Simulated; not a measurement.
## GeS: a jump of Cu

All numbers below come from an electronic-structure code, DFT PBE, scalar-relativistic, plane waves, PAW. Run with 420 eV cutoff, 3×3×2 k-mesh, shifted by half a step, Gaussian smearing of 0.02 eV, no spin polarisation.

Host crystal, relaxed:

```
CELL_PARAMETERS angstrom
10.78541 0.00000 0.00000
0.00000 3.66482 0.00000
0.00000 0.00000 4.45824
ATOMIC_POSITIONS crystal
Ge 0.87403 0.25000 0.36452
Ge 0.12597 0.75000 0.63548
Ge 0.62597 0.75000 0.86452
Ge 0.37403 0.25000 0.13548
S 0.65293 0.25000 0.50257
S 0.34707 0.75000 0.49743
S 0.84707 0.75000 0.00257
S 0.15293 0.25000 0.99743
```

In a supercell of 16 host sites with charge +1, interstitial Cu hops to an equivalent place, moving 2.90 Å between the relaxed ends. Climbing-image nudged elastic band at fixed cell with images 0 (start) to 6 (end), the path measured over all atoms, converged to 0.05 eV/Å; the order of the saddle wasn't checked, and the small cell leaves errors of about a tenth of an eV.

Supercell rows in host cell vectors: 0 -1 -1; 0 -1 1; -1 0 0. Cu was set at (0.227, 0.250, 0.500) of the host cell.

At the relaxed start Cu has 1 S at 2.33 Å, 2 S at 2.38 Å, 1 S at 2.39 Å, 2 Ge at 2.84 Å, 1 Ge at 2.88 Å, 1 Ge at 3.11 Å.

Task: How high is the barrier, and where does the atom pass?

Result: 0.25 eV at image 3, where Cu has 1 S at 2.16 Å, 1 S at 2.17 Å, 1 Ge at 2.44 Å, 1 S at 2.74 Å, 1 Ge at 2.91 Å.

Cost: 1 run of about 18 core-minutes, on AMD EPYC 9R45 (Zen 5) (shared hosts).